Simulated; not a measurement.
What moves the pressure of HgPd?

```
CELL_PARAMETERS angstrom
3.06139 0.00000 0.00000
0.00000 3.06139 0.00000
0.00000 0.00000 3.77477
ATOMIC_POSITIONS crystal
Hg 0.00000 0.00000 0.00000
Pd 0.50000 0.50000 0.50000
```

Atoms are numbered in the order listed.

The conventional cell has a = 3.061 Å, b = 3.061 Å, c = 3.775 Å, α = 90.00°, β = 90.00°, γ = 90.00°. Around Hg (atom 1) lie 8 Pd at 2.87 Å and 4 Hg at 3.06 Å. Around Pd (atom 2) lie 8 Hg at 2.87 Å and 4 Pd at 3.06 Å.

The cell is the one relaxed in the Materials Project (mp-2685), not relaxed further here; entries there can be hypothetical.

Spin polarisation is left out, and whether a magnetic state lies lower isn't shown here.

Method: DFT, r2SCAN, all-electron LAPW, scalar-relativistic.

Sampling and basis: a Γ-centred 12×12×10 k mesh, Fermi–Dirac smearing of 0.08 eV, basis error target 0.5 meV/atom, no spin polarisation.

Spin–orbit coupling is off unless a change turns it on.

In this reference run the pressure is -1.4 GPa (positive in compression). Each change below is made alone, on the same k mesh, with fractional coordinates held unless an atom is moved; x, y and z are the Cartesian axes.

Task: One change shifts the pressure by +13.0 GPa. Which?
A. functional pbesol
B. functional lda
C. no relativity
D. volume scaled by 1.03
E. functional pbe
F. volume scaled by 0.97

Result: C. The others give: volume scaled by 0.97, +4.0 GPa; functional pbesol, -4.1 GPa; functional lda, -8.4 GPa; volume scaled by 1.03, -3.3 GPa; functional pbe, +3.5 GPa.

Time and hardware: 7 timed runs behind this (inputs of 2 atoms) needed 69 s to 1.9 min of wall time each (median 1.7 min), on one thread of Intel Xeon 6975P-C (Granite Rapids), where recorded. Launch command: `dft run input.yaml --threads 1 --pin off --max-ram 2048MiB --backend cpu --events-out ev --progress --plain --runs-dir out`. Some hosts were shared with other jobs. The program was a development build.
